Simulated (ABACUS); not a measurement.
**HgS under changes of volume**

One of the cells (25.047 Å³/atom); the others are scaled copies at fixed shape and fractional positions:

```
Hg S
1.0
     0.00000    2.92585    2.92585
     2.92585    0.00000    2.92585
     2.92585    2.92585    0.00000
Hg S
1 1
Cartesian
  0.0000 0.0000 0.0000
  4.3888 4.3888 4.3888
```

Measurements of this composition are mostly on another form, of space group No. 152.

```yaml
Program: ABACUS 3.10.1
Functional: PBE
Potentials_or_basis: PseudoDojo NC SR 0.4.1 PBE standard
Cutoff: 1361 eV
Density_cutoff: 5442 eV
Basis: DZP LCAO (the cutoffs set its grid)
k_mesh: 8 × 8 × 8
Occupations: fermi-dirac, width 0.05 eV
Spin: no spin polarisation
```

| volume (Å³/atom) | energy over the lowest point (meV/atom) | pressure (GPa) |
| --- | --- | --- |
| 23.544 | 97.82 | 10.2 |
| 24.045 | 68.89 | 8.3 |
| 24.546 | 45.79 | 6.5 |
| 25.047 | ? | ? |
| 25.548 | 14.56 | 3.6 |
| 26.049 | 5.40 | 2.3 |
| 26.550 | 0.00 | 1.2 |

What does the run at 25.047 Å³/atom give?

Energy over the lowest point 27.84 meV/atom; pressure 5.0 GPa.

Worked out: A Birch-Murnaghan fit of order 3 (a polynomial in V^(-2/3)) to the other rows has its minimum at 27.14 Å³/atom, just outside them, with B0 = V·E''(V) = 51 GPa and B' = 4.9. It gives 27.85 meV/atom at 25.047 Å³/atom, against the run's 27.84, and -dE/dV = 5.0 GPa, against 5.0.

Energies are extrapolated to zero smearing.

Caveats: the atomic orbitals were generated for these runs and aren't a published set; the basis of atomic orbitals isn't converged, which shifts pressures, moduli and gaps.

Run times: 7 timed runs behind this (PBE equation of state; inputs of 2 atoms) took 3.4 to 4.8 s of wall time each (median 3.9 s), on 4 MPI ranks of AMD EPYC 9B14 (Zen 4). Launch command: `OMP_NUM_THREADS=1 mpirun -np 4 abacus > log`. The hosts were shared, so the times are rough.
